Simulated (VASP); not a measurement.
Input of a VASP 6.6.1 run:

File INCAR:

```
  PREC = Accurate
  ENCUT = 520
  EDIFF = 1E-6
  ISMEAR = 0
  SIGMA = 0.05
  LREAL = False
  LASPH = True
  NELM = 80
  ALGO = Fast
  ISIF = 2
  LWAVE = False
  LCHARG = True
  GGA = PE
  IVDW = 12
  LELF = True
  LVHAR = True
  NBANDS = 26
```

File KPOINTS:

```
Automatic mesh
0
Gamma
  6 6 4
```

The input POSCAR:

```
AgI
1.0
    4.4713877300      0.0000000000      0.0000000000
    0.0000000000      4.4713877300      0.0000000000
    0.0000000000      0.0000000000      6.6454011000
Ag I
2 2
Direct
    0.0000000000      0.0000000000      0.0000000000
    0.5000000000      0.5000000000      0.0000000000
    0.0000000000      0.5000000000      0.7208167600
    0.5000000000      0.0000000000      0.2791832400
```

Potentials or basis: VASP PAW PBE potentials, release 64 (Ag, I).

Launch:

```sh
$ cat potpaw_PBE.64/Ag/POTCAR potpaw_PBE.64/I/POTCAR > POTCAR
$ mpirun -np 1 vasp_std > vasp.out
```

Question: What does it give for the dispersion energy per atom?

Answer: -0.338 eV.

Question: Estimate the largest force.

Answer: 0.006 eV/Å.

Question: Estimate the band gap on the k mesh.

Answer: 1.48 eV, direct.

Stress tensor (GPa, compression positive):
```
-1.18  0.00  0.00
 0.00 -1.18  0.00
 0.00  0.00 -1.09
```

Caveat: spin-orbit coupling is left out, which moves the levels of the heavy elements.

Run time: the PBE+D3(BJ) single point behind this (4 atoms in its input) took 44 s on one MPI rank of Intel Xeon 6975P-C (Granite Rapids). The host was shared with other jobs.
